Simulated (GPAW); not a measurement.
Sc3In in GPAW: convergence with plane-wave cutoff (eV)

Crystal: Sc3In.

```
In Sc
1.0
     4.53041    0.00000    0.00000
     0.00000    4.53041    0.00000
     0.00000    0.00000    4.53041
In Sc
1 3
Direct
  0.00000 0.00000 0.00000
  0.00000 0.50000 0.50000
  0.50000 0.00000 0.50000
  0.50000 0.50000 0.00000
```

The cell comes from a database or a generator and needn't be the stable form of this composition.

- Program: GPAW 26.7.0
- Task: convergence study
- Functional: LDA
- Potentials or basis: the program's PAW data sets (release 1.2.1) made for this functional
- Cutoff: 200 eV
- Basis: pw
- k mesh: 5 × 5 × 5
- Occupations: fermi-dirac, width 0.05 eV
- Spin: no spin polarisation

These are the settings of the first run; the series varies plane-wave cutoff (eV), with any setting tied to it.

Hardware: 1 thread of Intel(R) Xeon(R) Platinum 8259CL CPU @ 2.50GHz (Skylake/Cascade Lake) (shared host).

Problem. The values tried are 200, 250, 300, 350, 400, 500, 600, 800, 1000, loosest first. From which on does the pressure stay within 0.1 GPa of the tightest run that finished?

Solution. From 600 on.

```csv
plane-wave cutoff (eV),"energy less the tightest run, at zero smearing (meV/atom)",pressure (GPa),SCF cycles,CPU time (s),peak memory (GiB)
200,629.15,-21.45,10,8,0.14
250,266.37,-8.80,12,15,0.14
300,167.66,-7.86,13,14,0.15
350,94.49,-7.59,11,12,0.15
400,44.64,-6.93,11,20,0.16
500,6.34,-5.86,12,25,0.18
600,0.82,-5.58,12,38,0.2
800,0.12,-5.55,11,41,0.24
1000,0.00,-5.54,11,74,0.3
```

Against the tightest run, the energy stays within 1 meV/atom from 600 on. The tightest run that finished is the yardstick and may itself not be fully converged.
